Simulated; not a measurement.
# NaGdSe2: the effect of functional

The system is NaGdSe2.

```
CELL_PARAMETERS angstrom
2.05717 1.18771 6.81892
-2.05717 1.18771 6.81892
0.00000 -2.37542 6.81892
ATOMIC_POSITIONS crystal
Gd 0.00000 0.00000 0.00000
Se 0.25547 0.25547 0.25547
Se 0.74453 0.74453 0.74453
Na 0.50000 0.50000 0.50000
```

The cell comes from a database or a generator and needn't be the stable form of this composition.

The cell isn't the ideal one: volume scaled by 0.96.

Alike in all runs:

* Program: an electronic-structure code
* Task: single point
* Potentials or basis: built-in PAW
* k mesh: 8 × 8 × 8
* Occupations: fermi-dirac, width 0.05 eV
* Spin: collinear spin, ferromagnetic start
* Starting moments: [7.0, 0.0, 0.0, 0.0] μB

| functional | cutoff | gap on the mesh (eV) | pressure (GPa) | largest force (eV/Å) |
| --- | --- | --- | --- | --- |
| LDA | 420 eV (not typed: the program's choice for these potentials) | 1.19 | -1.3 | 0.08 |
| PBEsol | 420 eV (not typed: the program's choice for these potentials) | 1.33 | 0.7 | 0.01 |
| r2SCAN | 500 eV (not typed: the program's choice for these potentials) | ? | ? | ? |

What does the run with functional r2SCAN give?

gap on the mesh 1.85 eV; pressure 2.6 GPa; largest force 0.23 eV/Å.

Caveats: spin-orbit coupling is left out, which moves the levels of the heavy elements; a cell with one magnetic atom can't hold antiferromagnetic order, which such compounds often take; without U or exact exchange the f levels are misplaced, which can shift volumes; the PAW data sets come from PBE, with cores solved anew for the run's functional, which leaves a small shift of forces and pressure; the magnetic or orbital state may not be the lowest (some runs).

A k mesh can miss the band edges.

Runs at the PBE level aren't shown here.

Wall time of the runs with 4 atoms in the input: PBEsol single point, 41 s; LDA single point, 52 s; r2SCAN single point, 86 s. They ran on 2 threads of Intel Xeon at 2.5 GHz (Skylake/Cascade Lake). Launch command: `dft run input.yaml --threads 2 --pin off --max-ram 5632MiB --backend cpu --events-out ev --progress --plain --runs-dir out`. The times give a sense of scale, and aren't a controlled comparison. The hosts were shared, so the times are rough. The program was a development build.
